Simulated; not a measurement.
The system is SrC2.

```
Sr C
1.0
    -2.05715    2.05715    3.38300
     2.05715   -2.05715    3.38300
     2.05715    2.05715   -3.38300
Sr C
1 2
Cartesian
  0.0000 0.0000 0.0000
  0.0000 0.0000 3.9784
  0.0000 0.0000 2.7876
```

Base run:

```yaml
Program: an electronic-structure code
Functional: PBEsol
Potentials_or_basis: built-in PAW
Cutoff: 420 eV
Density_cutoff: 1680 eV
k_mesh: 9 × 9 × 9
Occupations: fermi-dirac, width 0.05 eV
Spin: no spin polarisation
```

Its results: band gap on the k mesh 1.85 eV, indirect (least direct gap 2.62 eV); pressure 5.0 GPa; largest force 6.619 eV/Å.

Task: The run is repeated on the same cell with these changes: functional from PBEsol to LDA. What comes out?

Result: Band gap on the k mesh 1.82 eV, indirect (least direct gap 2.58 eV); pressure 2.5 GPa; largest force 6.008 eV/Å.

LDA binds more tightly than PBEsol, so the same cell stands under less pressure.

Caveats: the k mesh misses the band edges, so the gap on the mesh is wider than the one along the path; the PAW data sets come from PBE, with cores solved anew for the run's functional, which leaves a small shift of forces and pressure; forces of over 1 eV/Å show positions far from the minimum, so gaps and moduli don't describe the material at rest.

Not every run made on this cell is shown here.

Wall times with 3 atoms in the input: PBEsol band structure, 4 s on 2 threads of Arm Neoverse V1; LDA band structure, 9.1 s on one thread of Intel Xeon at 2.3 GHz. Launch command of the longer: `dft run input.yaml --threads 1 --pin off --max-ram 3584MiB --backend cpu --events-out ev --progress --plain --runs-dir out`. This isn't a like-for-like benchmark. The hosts were shared, and the program was a development build.
